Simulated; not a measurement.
PtAu:

```
Au Pt
1.0
     2.79914    0.00000    0.00000
    -1.39957    2.42412    0.00000
     0.00000    0.00000    4.83734
Au Pt
1 1
Direct
  0.00000 0.00000 0.50000
  0.66667 0.33333 0.00000
```

The cell comes from a database or a generator and needn't be the stable form of this composition.

Base run:

| Item | Value |
| --- | --- |
| Program | unnamed code |
| Functional | PBEsol |
| Potentials or basis | all-electron LAPW, scalar-relativistic |
| Cutoff | 266 eV (chosen from the basis error) |
| Basis error allowed | 0.001 eV/atom |
| k mesh | 11 × 11 × 6 |
| Occupations | fermi-dirac, width 0.05 eV |
| Spin | no spin polarisation |

Its results: pressure -5.1 GPa.

The run is repeated on the same cell with these changes: functional from PBEsol to LDA. What comes out?

Pressure -9.9 GPa.

LDA binds more tightly than PBEsol, so the same cell stands under less pressure.

Timing: two timed runs behind this (inputs of 2 atoms) took 2.3 min of wall time each, on one thread of Intel Xeon at 2.5 GHz (Skylake/Cascade Lake). The hosts were shared with other jobs. The program was a development build.
